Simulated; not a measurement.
Set up this calculation, as the native input.

```
Task                                : band structure
Functional                          : RPBE
Potentials or basis                 : built-in PAW
Cutoff                              : 420 eV (not typed: the program's choice for these potentials)
k mesh                              : 7 × 7 × 7
Occupations                         : fermi-dirac, width 0.05 eV
Spin                                : no spin polarisation
Path                                : [["G", "X", "W", "K", "G", "L", "U", "W", "L", "K"], ["U", "X"]]
Points for each segment of the path : 14
```

The system is Sn2Ir.

```
CELL_PARAMETERS angstrom
0.00000 3.16900 3.16900
3.16900 0.00000 3.16900
3.16900 3.16900 0.00000
ATOMIC_POSITIONS crystal
Ir 0.00000 0.00000 0.00000
Sn 0.75000 0.75000 0.75000
Sn 0.25000 0.25000 0.25000
```

These files were run (other wordings do the same):

input.yaml

```yaml
crystal:
  lattice:
    - [0.0, 3.169, 3.169]
    - [3.169, 0.0, 3.169]
    - [3.169, 3.169, 0.0]
  atoms:
    - { symbol: Ir, position: [0.0, 0.0, 0.0] }
    - { symbol: Sn, position: [0.75, 0.75, 0.75] }
    - { symbol: Sn, position: [0.25, 0.25, 0.25] }
hamiltonian:
  xc: rpbe
  pseudopotentials: { kind: paw }
kpoints:
  mp_grid: { grid: [7, 7, 7] }
  band_path:
    path:
      - [[0.0, 0.0, 0.0], [0.5, 0.0, 0.5], [0.5, 0.25, 0.75], [0.375, 0.375, 0.75], [0.0, 0.0, 0.0], [0.5, 0.5, 0.5], [0.625, 0.25, 0.625], [0.5, 0.25, 0.75], [0.5, 0.5, 0.5], [0.375, 0.375, 0.75]]
      - [[0.625, 0.25, 0.625], [0.5, 0.0, 0.5]]
    npoints: 14
scf:
  occupations: { method: fermi_dirac, width: 0.05 }
  n_extra_bands: 7
output:
  forces: true
  stress: true
  eigenvalues: true
  fatbands: false
```

Potentials or basis: built-in PAW.

Launch:

```console
$ dft run input.yaml --threads 2 --pin off --max-ram 5632MiB --backend cpu --events-out ev --progress --plain --runs-dir out
```

Results of the run:

```yaml
Pressure: 7.7 GPa
Band_gap_on_the_k_mesh: none (metal or under the smearing width)
```

Caveat: spin-orbit coupling is left out, which moves the levels of the heavy elements; the PAW data sets come from PBE, with cores solved anew for the run's functional, which leaves a small shift of forces and pressure.

Wall time 4 s on 2 threads of Arm Neoverse V1, on a shared host, peak memory 0.38 GiB.
